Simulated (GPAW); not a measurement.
Crystal: Pd.

```xyz
1
Lattice="0.0000 1.9465 1.9465 1.9465 0.0000 1.9465 1.9465 1.9465 0.0000" Properties=species:S:1:pos:R:3 pbc="T T T"
Pd    0.0000    0.0000    0.0000
```

* Program: GPAW 26.7.0
* Task: relaxation of cell and atoms
* Functional: PBEsol
* Dispersion: D3(BJ)+ATM
* Potentials or basis: PAW data sets generated in the run's folder for this functional
* Cutoff: 600 eV
* Basis: pw
* k mesh: 12 × 12 × 12
* Occupations: fermi-dirac, width 0.05 eV
* Spin: no spin polarisation

At the start: pressure -7.5 GPa; volume 14.75 Å³/atom.

**Question.** How do energy, volume and symmetry change on relaxing?

**Answer.** Over 3 steps the energy falls by 13.7 meV/atom and the volume is 14.21 Å³/atom (-3.7 %); space group Fm-3m (No. 225, to 0.05 Å).

The path:
| step | energy change (eV) | largest force (eV/Å) | pressure (GPa) | volume (Å³) |
| --- | --- | --- | --- | --- |
| 1 | 0.0000 | 0.0000 | -7.54 | 14.75 |
| 2 | -0.0131 | 0.0000 | -1.63 | 14.32 |
| 3 | -0.0137 | 0.0000 | 0.12 | 14.21 |

Final structure:
```xyz
1
Lattice="0.0000 1.9222 1.9222 1.9222 0.0000 1.9222 1.9222 1.9222 0.0000" Properties=species:S:1:pos:R:3 pbc="T T T"
Pd    0.0000    0.0000    0.0000
```

Caveat: the real-space grid changes only in steps as the cell moves; pairwise dispersion overbinds metals, which lowers pressure and volume.

Timing: the GPAW run behind this took 19 s of wall time on one thread of Intel Xeon 6975P-C (Granite Rapids). The host was shared with other jobs, which can slow a run.
